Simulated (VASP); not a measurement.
Runs of VASP 6.6.1 on Ba2NF. It takes space group P4/mmm (No. 123, tetragonal). The conventional cell has a = 4.108 Å, b = 4.108 Å, c = 5.599 Å, α = 90.00°, β = 90.00°, γ = 90.00°. Ba (site symmetry 4/mmm) has 2 F at 2.80 Å and 4 N at 2.90 Å as nearest neighbours. Ba (site symmetry 4/mmm) is surrounded by 2 N at 2.80 Å and 4 F at 2.90 Å. Around F (site symmetry 4/mmm) lie 6 Ba at 2.80 to 2.90 Å. Around N (site symmetry 4/mmm) lie 6 Ba at 2.80 to 2.90 Å. The cell comes from a database or a generator and needn't be the stable form of this composition.

```tsv
level	potentials or basis	pressure (GPa)
LDA	VASP PAW LDA potentials, release 64 (Ba_sv, F, N)	(a)
PW91	VASP PAW PBE potentials, release 64 (Ba_sv, F, N)	-0.2
BLYP	VASP PAW PBE potentials, release 64 (Ba_sv, F, N)	2.4
revPBE	VASP PAW PBE potentials, release 64 (Ba_sv, F, N)	1.7
RPBE	VASP PAW PBE potentials, release 64 (Ba_sv, F, N)	2.2
TPSS	VASP PAW PBE potentials, release 64 (Ba_sv, F, N)	(b)
r2SCAN	VASP PAW PBE potentials, release 64 (Ba_sv, F, N)	-0.9
PBEsol	VASP PAW PBE potentials, release 64 (Ba_sv, F, N)	-2.6
```

Alike in all rows: task band structure; no spin polarisation; cell as given; k mesh 5 × 5 × 4; cutoff (eV) 520; smearing fermi-dirac 0.05 eV.

Fill in the values left out.

(a) -4.6; (b) -0.7.

Caveats: the PAW data sets were made with another functional, which shifts forces and pressure a little (some runs).

Runs at the PBE level aren't shown here.

Time and hardware: 8 timed runs behind this (inputs of 4 atoms) needed 2 to 8.3 min of wall time each (median 2.3 min), on one MPI rank of AMD EPYC 7R13 (Zen 3). For example: revPBE band structure, 2 min; PBEsol band structure, 2.1 min; PW91 band structure, 2.2 min; BLYP band structure, 2.5 min; TPSS band structure, 7.3 min; r2SCAN band structure, 8.3 min. This isn't a like-for-like benchmark. The hosts were shared with other jobs, which can slow a run.
